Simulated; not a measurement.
# MgTe (Fm-3m): notebook

The runs below take MgTe through elastic constants, Born charges and dielectric tensor, with PBEsol.

Everything below comes from runs of the program. Logs are shortened: lines on timing, memory, paths and dates and some standing lists are left out, and cuts for length are marked.

### Step 1. The crystal as given

It takes space group Fm-3m (No. 225, cubic). Conventional cell: a = 5.945 Å, b = 5.945 Å, c = 5.945 Å, α = 90.00°, β = 90.00°, γ = 90.00°. Te (site symmetry m-3m) has 6 Mg at 2.97 Å as nearest neighbours. Mg (site symmetry m-3m) is surrounded by 6 Te at 2.97 Å.

The cell comes from a database or a generator and needn't be the stable form of this composition.

### Step 2. Elastic constants, PBEsol

File input.yaml:

```yaml
crystal:
  lattice:
    - [0.0, 2.97239522, 2.97239522]
    - [2.97239522, 0.0, 2.97239522]
    - [2.97239522, 2.97239522, 0.0]
  atoms:
    - { symbol: Te, position: [0.5, 0.5, 0.5] }
    - { symbol: Mg, position: [0.0, 0.0, 0.0] }
hamiltonian:
  xc: pbesol
  pseudopotentials: { kind: paw }
kpoints:
  mp_grid: { grid: [6, 6, 6] }
scf:
  occupations: { method: fixed }
output:
  forces: true
  stress: true
elastic:
  mode: relaxed_ion
  stencil: two_point
```

Potentials or basis: built-in PAW.

Command:

```
$ dft run input.yaml --threads 2 --pin off --max-ram 5632MiB --backend cpu --events-out ev --progress --plain --runs-dir out
```

Standard output:

```text
Warning: RAYON_NUM_THREADS=2 ignored (pool sized by the plan → 2); use --threads N
Engine: dft, aarch64-unknown-linux-gnu
Pseudopotentials: kind: paw
Pseudopotential: Te, paw, valence charge 16, recommended cutoff 420 eV (normal), Te.paw
Pseudopotential: Mg, paw, valence charge 10, recommended cutoff 420 eV (normal), Mg.paw
Functional definition: PBEsol
  exchange = pbesol_x
  correlation = pbesol_c
Crystal: 2 atoms, lattice volume = 52.523 Å³
Basis set: ecut = 420 eV, 965 PW (Γ), exchange–correlation on 60×60×60 points (8 copies of the dense FFT grid, shifted against one another)
Bands: 17, of which v1, the nominal top of the filled ones, is band 13 counted from 1 (12 counted from 0)
Symmetry: 48 space group operations
Space group: Fm-3m (ITA 225), of the structure as read, at distance tolerance 3.7e-5 Å
k-points: 16 of 216
Non-local potential: Te, projectors of the file, l = 0: 2, l = 1: 2, l = 2: 2, l = 3: 2
Non-local potential: Mg, projectors of the file, l = 0: 3, l = 1: 2, l = 2: 1
PAW form: soft (Blöchl's): semilocal exchange-correlation on the pseudo side does not see the compensation charge
PAW frozen core: Te, regenerated for the run's functional, and the local potential with it (the file was generated under x = pbe(κ = 0.804, μ = 0.2195149727645171), c = pbe(β = 0.06672455060314922))
PAW frozen core: Mg, regenerated for the run's functional, and the local potential with it (the file was generated under x = pbe(κ = 0.804, μ = 0.2195149727645171), c = pbe(β = 0.06672455060314922))
PAW one-centre angular grid: Te, 590 points (default); XC on 64 Gauss nodes
PAW one-centre angular grid: Mg, 110 points (default); XC on 64 Gauss nodes
Initial density: superposition of atomic densities (neutral atoms: chi_scale 0, normalization atom), corrected by the library's trained network
Initial wavefunctions: pseudopotential atomic-orbital guess
Functional: x = pbesol(κ = 0.804, μ = 0.12345679012345678), c = pbesol(β = 0.046)
SCF iter   1: F=—  HF=-8815.212413 eV  |F-HF|=—  |Δ(HF+E_count)|=         —  Δρ=2.31e-3  dr2=3.32e-3  ethr=1.77e-3  ⟨swp⟩=4.8  Hψ=1211  notcnv=0  defer=22
preconditioner: auto → none  [insulator: Δε(μ)=0.409 eV  Ē_g=9.499 eV  n_scr=14 (ndim 8)  ℏωp=14.5 eV  f_vac=0.000  ε∞_Penn≈3.3]
SCF iter   2: F=—  HF=-8815.209592 eV  |F-HF|=—  |Δ(HF+E_count)|=   2.82e-3  Δρ=1.11e-3  dr2=5.29e-4  ethr=1.28e-5  ⟨swp⟩=2.1  Hψ=582  notcnv=0  defer=28
SCF iter   3: F=—  HF=-8815.209669 eV  |F-HF|=—  |Δ(HF+E_count)|=   7.69e-5  Δρ=2.87e-4  dr2=4.30e-5  ethr=2.03e-6  ⟨swp⟩=2.0  Hψ=516  notcnv=0  defer=28
SCF iter   4: F=—  HF=-8815.209656 eV  |F-HF|=—  |Δ(HF+E_count)|=   1.32e-5  Δρ=1.40e-4  dr2=1.25e-5  ethr=1.65e-7  ⟨swp⟩=2.0  Hψ=484  notcnv=0  defer=28
SCF iter   5: F=—  HF=-8815.209648 eV  |F-HF|=—  |Δ(HF+E_count)|=   7.85e-6  Δρ=6.42e-5  dr2=1.94e-6  ethr=4.80e-8  ⟨swp⟩=2.0  Hψ=413  notcnv=0
SCF iter   6: F=—  HF=-8815.209648 eV  |F-HF|=—  |Δ(HF+E_count)|=   4.71e-7  Δρ=1.97e-5  dr2=2.00e-7  ethr=7.47e-9  ⟨swp⟩=2.0  Hψ=464  notcnv=0
SCF iter   7: F=—  HF=-8815.209648 eV  |F-HF|=—  |Δ(HF+E_count)|=   1.40e-7  Δρ=2.49e-6  dr2=3.20e-9  ethr=7.68e-10  ⟨swp⟩=2.0  Hψ=480  notcnv=0
SCF iter   8: F=—  HF=-8815.209648 eV  |F-HF|=—  |Δ(HF+E_count)|=   2.80e-9  Δρ=4.20e-7  dr2=8.29e-11  ethr=1.23e-11  ⟨swp⟩=2.0  Hψ=464  notcnv=0
SCF iter   9: F=—  HF=-8815.209648 eV  |F-HF|=—  |Δ(HF+E_count)|=  6.00e-11  Δρ=9.32e-8  dr2=5.94e-12  ethr=3.19e-13 (applied; sched 1.00e-12)  ⟨swp⟩=2.0  Hψ=416  notcnv=0
SCF iter  10: F=-8815.209648 eV  HF=-8815.209648 eV  |F-HF|=1.82e-12  |Δ(HF+E_count)|=  9.09e-12  Δρ=4.07e-9  dr2=7.91e-15  ethr=1.00e-12  ⟨swp⟩=5.9  Hψ=1570  notcnv=0
SCF 1 converged in 10 iterations: F = -8815.209648 eV  dr2 = 7.91e-15
Crystal: 2 atoms, lattice volume = 52.418 Å³
Symmetry: 16 space group operations
k-points: 30 of 216
Initial density: handed on by an earlier stage of this run
Initial wavefunctions: those handed on with the density
iter 1 solved again at ethr=1.23e-8 eV; its pass at ethr=3.10e-3 eV (dr2=3.20e-6 eV) is discarded
SCF iter   1: F=—  HF=-8815.210182 eV  |F-HF|=—  |Δ(HF+E_count)|=         —  Δρ=9.11e-5  dr2=6.36e-6  ethr=1.23e-8  ⟨swp⟩=3.0  Hψ=2908  notcnv=0  defer=50
preconditioner: auto → none  [insulator: Δε(μ)=0.424 eV  Ē_g=9.523 eV  n_scr=14 (ndim 8)  ℏωp=14.5 eV  f_vac=0.000  ε∞_Penn≈3.3]
SCF iter   2: F=—  HF=-8815.210184 eV  |F-HF|=—  |Δ(HF+E_count)|=   2.22e-6  Δρ=3.86e-5  dr2=8.96e-7  ethr=1.23e-8  ⟨swp⟩=2.0  Hψ=635  notcnv=0  defer=16
SCF iter   3: F=—  HF=-8815.210183 eV  |F-HF|=—  |Δ(HF+E_count)|=   1.19e-6  Δρ=8.61e-6  dr2=3.52e-8  ethr=3.45e-9  ⟨swp⟩=2.0  Hψ=619  notcnv=0  defer=2
SCF iter   4: F=—  HF=-8815.210183 eV  |F-HF|=—  |Δ(HF+E_count)|=   4.66e-9  Δρ=2.24e-6  dr2=2.10e-9  ethr=1.35e-10  ⟨swp⟩=2.0  Hψ=777  notcnv=0  defer=2
SCF iter   5: F=—  HF=-8815.210183 eV  |F-HF|=—  |Δ(HF+E_count)|=  1.44e-10  Δρ=2.48e-7  dr2=2.18e-11  ethr=8.07e-12  ⟨swp⟩=2.3  Hψ=802  notcnv=0  defer=2
SCF iter   6: F=—  HF=-8815.210183 eV  |F-HF|=—  |Δ(HF+E_count)|=  7.28e-12  Δρ=6.05e-8  dr2=7.41e-13  ethr=8.40e-14 (applied; sched 1.00e-12)  ⟨swp⟩=2.0  Hψ=817  notcnv=0  defer=2
SCF iter   7: F=-8815.210183 eV  HF=-8815.210183 eV  |F-HF|=1.82e-12  |Δ(HF+E_count)|=  5.46e-12  Δρ=5.22e-9  dr2=6.53e-15  ethr=1.00e-12  ⟨swp⟩=5.0  Hψ=1910  notcnv=0
SCF 2 converged in 7 iterations: F = -8815.210183 eV  dr2 = 6.53e-15
[... 17 lines left out ...]
SCF iter   3: F=—  HF=-8815.209631 eV  |F-HF|=—  |Δ(HF+E_count)|=   2.76e-6  Δρ=8.76e-6  dr2=4.50e-9  ethr=1.21e-9  ⟨swp⟩=2.0  Hψ=961  notcnv=0  defer=53
SCF iter   4: F=—  HF=-8815.209631 eV  |F-HF|=—  |Δ(HF+E_count)|=   5.52e-8  Δρ=2.34e-7  dr2=2.15e-11  ethr=1.73e-11  ⟨swp⟩=2.5  Hψ=1334  notcnv=0  defer=53
SCF iter   5: F=—  HF=-8815.209631 eV  |F-HF|=—  |Δ(HF+E_count)|=  3.64e-12  Δρ=8.92e-8  dr2=5.22e-12  ethr=8.28e-14 (applied; sched 1.00e-12)  ⟨swp⟩=2.0  Hψ=1269  notcnv=0  defer=53
SCF iter   6: F=—  HF=-8815.209631 eV  |F-HF|=—  |Δ(HF+E_count)|=    0.00e0  Δρ=2.87e-8  dr2=6.79e-13  ethr=2.01e-14 (applied; sched 1.00e-12)  ⟨swp⟩=2.0  Hψ=1173  notcnv=0  defer=53
SCF iter   7: F=-8815.209631 eV  HF=-8815.209631 eV  |F-HF|=1.82e-12  |Δ(HF+E_count)|=  1.82e-12  Δρ=7.68e-9  dr2=3.71e-14  ethr=1.00e-12  ⟨swp⟩=5.0  Hψ=2852  notcnv=0
SCF 4 converged in 7 iterations: F = -8815.209631 eV  dr2 = 3.71e-14
iter 1 solved again at ethr=5.65e-10 eV; its pass at ethr=3.10e-3 eV (dr2=1.47e-7 eV) is discarded
SCF iter   1: F=—  HF=-8815.209615 eV  |F-HF|=—  |Δ(HF+E_count)|=         —  Δρ=1.17e-4  dr2=1.47e-7  ethr=5.65e-10  ⟨swp⟩=1.5  Hψ=3529  notcnv=0  defer=50
SCF iter   2: F=—  HF=-8815.209628 eV  |F-HF|=—  |Δ(HF+E_count)|=   1.26e-5  Δρ=5.83e-5  dr2=3.66e-8  ethr=5.65e-10  ⟨swp⟩=1.0  Hψ=782  notcnv=0  defer=50
SCF iter   3: F=—  HF=-8815.209631 eV  |F-HF|=—  |Δ(HF+E_count)|=   2.78e-6  Δρ=2.15e-7  dr2=8.84e-12  ethr=1.41e-10  ⟨swp⟩=2.0  Hψ=885  notcnv=0  defer=50
SCF iter   4: F=—  HF=-8815.209631 eV  |F-HF|=—  |Δ(HF+E_count)|=  5.09e-11  Δρ=5.28e-8  dr2=5.25e-13  ethr=1.00e-12  ⟨swp⟩=6.3  Hψ=3627  notcnv=0
SCF iter   5: F=-8815.209631 eV  HF=-8815.209631 eV  |F-HF|=5.46e-12  |Δ(HF+E_count)|=    0.00e0  Δρ=6.37e-9  dr2=9.69e-15  ethr=1.00e-12  ⟨swp⟩=4.1  Hψ=2767  notcnv=0
SCF 5 converged in 5 iterations: F = -8815.209631 eV  dr2 = 9.69e-15
SCF converged after 10 iterations
Free energy (F): -8815.209648 eV
Harris-Foulkes:  -8815.209648 eV  (|F-HF|=1.82e-12)
Internal energy: -8815.209648 eV  (E = F + TS)
E sigma→0 (E₀):  -8815.209648 eV
Fermi energy:    7.597107 eV
--- Per-component energies (eV) ---
  E_band       = -600.632954
  E_kinetic    = 257.583062
  E_local      = -2790.638614  (includes V_loc(G=0)·N_el)
  E_nonlocal   = -211.327383
  E_hartree    = 1347.647547
  E_xc         = -152.607245
  E_vxc        = -142.161970  (∫ρ·V_xc dr)
  E_paw        = -4867.172679  (= ΣΔE_a)
  E_vpaw       = -409.382915  (= ΣTr[D̂ρ^β])
  E_aug_tail   = -0.000233  (compensation charges beyond the density's cutoff)
  E_ewald      = -2399.127781
  E_core_change = 0.433677  (= ΣΔE_core)
  E_smearing   = -0.000000  (= −TS)
  E_closure    = 0.000000  (closes the sum)
  Σ components = -8815.209648   (vs F -8815.209648, Δ=0.00e0)
--- Forces (eV/Å), atoms counted from 1 ---
  atom   1  Te     0.00000000    -0.00000000     0.00000000
  atom   2  Mg    -0.00000000     0.00000000     0.00000000
  max |Σ_I F_I| component: 4.15e-29 eV/Å
--- Stress (GPa, compression-positive) ---
       -0.900949      -0.000000       0.000000
       -0.000000      -0.900949       0.000000
       -0.000000      -0.000000      -0.900949
  P = ⅓ Tr σ = -0.9009 GPa (-9.009 kbar)
--- Band table (eV; the first three rows and the last of 16) ---
  k-point 0: bands = ["-68.1214", "-35.0606", "-35.0606", "-35.0606", "-28.0721", "-28.0721", "-28.0603", "-28.0603", "-28.0603", "-3.8637", "7.5971", "7.5971", "7.5971", "9.7157", "13.5824", "13.5824", "13.5824"]
  k-point 1: bands = ["-68.1214", "-35.0609", "-35.0607", "-35.0607", "-28.0720", "-28.0720", "-28.0601", "-28.0600", "-28.0600", "-3.6375", "5.7724", "7.4448", "7.4448", "10.8636", "13.5034", "13.5767", "13.5767"]
  k-point 2: bands = ["-68.1214", "-35.0614", "-35.0608", "-35.0608", "-28.0718", "-28.0718", "-28.0598", "-28.0592", "-28.0592", "-3.0853", "3.6485", "7.1903", "7.1903", "10.8442", "12.4544", "12.4544", "13.9976"]
  k-point 15: bands = ["-68.1213", "-35.0614", "-35.0611", "-35.0611", "-28.0727", "-28.0711", "-28.0603", "-28.0584", "-28.0575", "-2.3589", "3.8759", "4.9331", "5.0179", "9.8895", "12.3126", "14.0421", "15.8278"]
--- Elastic constants: 2 strain directions × 2 members + reference (group order 48) ---
  dense FFT box of the reference and of every strained cell: 30×30×30
  strains applied: 11, 23; error gains: componentwise 1.00 (the most a stress slope's error grows in a printed constant), spectral 1.73 (1 for all six strains in a standard setting)
  C = ∂σ_k/∂η_j (tension-positive GPa; Voigt order 11 22 33 23 13 12):
        90.367     23.907     23.907     -0.000     -0.000      0.000
        23.907     90.367     23.907      0.000     -0.000      0.000
        23.907     23.907     90.367      0.000      0.000      0.000
        -0.000      0.000      0.000     30.015      0.000     -0.000
        -0.000      0.000     -0.000     -0.000     30.015      0.000
         0.000     -0.000      0.000     -0.000     -0.000     30.015
  reference stress σ⁰ (GPa):      0.901      0.901      0.901     -0.000      0.000      0.000
  C* (energy form; C + prestress term) asymmetry max|C*_kj − C*_jk| = 3.553e-15 GPa — a small one proves nothing (zero by symmetry where the batch's group is 432, −43m or m−3m); a large one is finite-difference/SCF noise where every solve meets its electron count
  moduli (Voigt/Reuss/Hill, GPa): K = 46.06/46.06/46.06   G = 31.30/31.22/31.26   E = 76.48   ν = 0.223
  mechanically stable: yes (min eigenvalue of sym C = 30.02 GPa)
  strain η (Voigt 11):  stress-route row diagonal C_11 = 90.37 GPa, energy-path curvature d²(F+E_count+ΔE)/dδ²/Ω₀ = 90.60 GPa
         δ    σ_11 (GPa)             F (eV)   n_scf  n_hpsi   n_pw
    -2.000e-3       0.7181       -8815.2101830       7    8948   1034   relax 0 steps, max|allowed force component| 3.57e-29 eV/Å
     2.000e-3       1.0796       -8815.2090023       6    7812   1036   relax 0 steps, max|allowed force component| 3.94e-31 eV/Å
  strain η (Voigt 23):  stress-route row diagonal C_44 = 30.02 GPa, energy-path curvature d²(F+E_count+ΔE)/dδ²/Ω₀ = 29.80 GPa
         δ    σ_23 (GPa)             F (eV)   n_scf  n_hpsi   n_pw
    -2.000e-3      -0.0600       -8815.2096306       7   13911   1034   relax 0 steps, max|allowed force component| 5.98e-29 eV/Å
     2.000e-3       0.0600       -8815.2096306       5   12326   1034   relax 0 steps, max|allowed force component| 4.81e-29 eV/Å
```

It took 4.6 s on 2 threads of Arm Neoverse V1, shared host; peak memory 0.34 GiB.

What came out:

```yaml
Free_energy: -8815.2096 eV
Pressure: -0.9 GPa
Band_gap_on_the_k_mesh: 0.44 eV, indirect (least direct gap 2.12 eV)
Elastic_constants_C11_C12_C44: 90, 24, 30 GPa
Voigt_bulk_modulus: 46 GPa
```

Elastic tensor in Voigt notation (GPa, in the Cartesian axes of the cell as first typed):
```
90 24 24  0  0  0
24 90 24  0  0  0
24 24 90  0  0  0
 0  0  0 30  0  0
 0  0  0  0 30  0
 0  0  0  0  0 30
```

Caveat: spin-orbit coupling is left out, which moves the levels of the heavy elements; the PAW data sets come from PBE, with cores solved anew for the run's functional, which leaves a small shift of forces and pressure.

### Step 3. Born charges and dielectric tensor, PBEsol

Edit input.yaml of step 2 so:

```diff
@@ -12,3 +12,3 @@
 kpoints:
-  mp_grid: { grid: [6, 6, 6] }
+  mp_grid: { grid: [8, 8, 8] }
 scf:
@@ -16,6 +16,4 @@
 output:
-  forces: true
-  stress: true
-elastic:
-  mode: relaxed_ion
-  stencil: two_point
+  eigenvalues: true
+dielectric:
+  method: response
```

Potentials or basis: built-in PAW.

Command:

```
$ dft run input.yaml --threads 2 --pin off --max-ram 5632MiB --backend cpu --events-out ev --progress --plain --runs-dir out
```

Standard output:

```text
Warning: RAYON_NUM_THREADS=2 ignored (pool sized by the plan → 2); use --threads N
[... 7 set-up lines as earlier in the session ...]
Crystal: 2 atoms, lattice volume = 52.523 Å³
Basis set: ecut = 420 eV, 965 PW (Γ), exchange–correlation on 60×60×60 points (8 copies of the dense FFT grid, shifted against one another)
[... 60 lines left out ...]
  Σ components = -8815.218429   (vs F -8815.218429, Δ=0.00e0)
--- Band table (eV; the first three rows and the last of 59) ---
  k-point 0: bands = ["-68.1127", "-35.0520", "-35.0520", "-35.0520", "-28.0833", "-28.0833", "-28.0715", "-28.0715", "-28.0715", "-3.8689", "7.5924", "7.5924", "7.5924", "9.7135", "13.5812", "13.5812", "13.5812"]
  k-point 1: bands = ["-68.1127", "-35.0521", "-35.0520", "-35.0520", "-28.0833", "-28.0833", "-28.0714", "-28.0713", "-28.0713", "-3.7396", "6.3638", "7.5007", "7.5007", "10.6098", "13.3857", "13.7443", "13.7443"]
  k-point 2: bands = ["-68.1127", "-35.0525", "-35.0521", "-35.0521", "-28.0831", "-28.0831", "-28.0712", "-28.0708", "-28.0708", "-3.3874", "4.6202", "7.3058", "7.3058", "10.9643", "12.9626", "12.9626", "14.0603"]
  k-point 58: bands = ["-68.1127", "-35.0526", "-35.0526", "-35.0525", "-28.0838", "-28.0824", "-28.0705", "-28.0705", "-28.0687", "-2.3556", "4.3417", "4.3417", "4.8452", "10.8586", "12.8548", "13.9526", "13.9526"]
--- Dielectric response (ions clamped): 3 representative field directions + reference, inside a basis on a mesh of 512 k-points (Σ response iterations 12) ---
  ε∞ (high-frequency dielectric tensor):
        8.939907    -0.000000    -0.000000
       -0.000000     8.939907     0.000000
       -0.000000     0.000000     8.939907
  Born effective charges Z* (e; rows j = field, columns β = displacement):
    site 0:
        -2.71672    0.00000    0.00000
        -0.00000   -2.71672   -0.00000
         0.00000    0.00000   -2.71672
    site 1:
         2.71672   -0.00000   -0.00000
         0.00000    2.71672    0.00000
        -0.00000   -0.00000    2.71672
  Z* charge neutrality: 6.357e-5 e pre-enforcement
  solved inside a basis spanned on kpoints, on 8×8×8 k-points, its susceptibility summed on 12×12×12: ε∞ is read to err by 2.6e-2, Z* by 1.7e-2 e (field_mesh: kpoints solves on kpoints); Z* is corrected for what the basis lacks
```

It took 24 s on 2 threads of Arm Neoverse V1, shared host; peak memory 0.52 GiB.

What came out:

```
Free energy                             : -8815.2184 eV
Band gap on the k mesh                  : 0.44 eV, indirect (least direct gap 2.12 eV)
Electronic dielectric tensor (diagonal) : 8.94
Born charges (mean of the diagonal)     : Te -2.72; Mg +2.72 e
```

Levels at points of the mesh, in eV from the valence-band top:
```
             k point  band 10  band 11  band 12  band 13  band 14  band 15  band 16  band 17
  (0.00, 0.00, 0.00)   -11.46     0.00     0.00     0.00     2.12     5.99     5.99     5.99
 (0.00, 0.00, -0.50)   -10.32    -4.87    -0.52    -0.52     3.10     4.44     4.44     6.06
(0.00, -0.50, -0.50)    -9.99    -4.11    -1.83    -1.83     0.44     3.02    10.01    10.01
(-0.50, 0.00, -0.50)    -9.99    -4.11    -1.83    -1.83     0.44     3.02    10.01    10.01
```

Electronic dielectric tensor:
```
8.94 0.00 0.00
0.00 8.94 0.00
0.00 0.00 8.94
```

Born effective charge tensors (e):
atom 1, Te
```
-2.72  0.00  0.00
 0.00 -2.72  0.00
 0.00  0.00 -2.72
```
atom 2, Mg
```
2.72 0.00 0.00
0.00 2.72 0.00
0.00 0.00 2.72
```

Caveat: the gap is small at this level, which inflates the dielectric constant; spin-orbit coupling is left out, which moves the levels of the heavy elements; the PAW data sets come from PBE, with cores solved anew for the run's functional, which leaves a small shift of forces and pressure. A k mesh can miss the band edges.
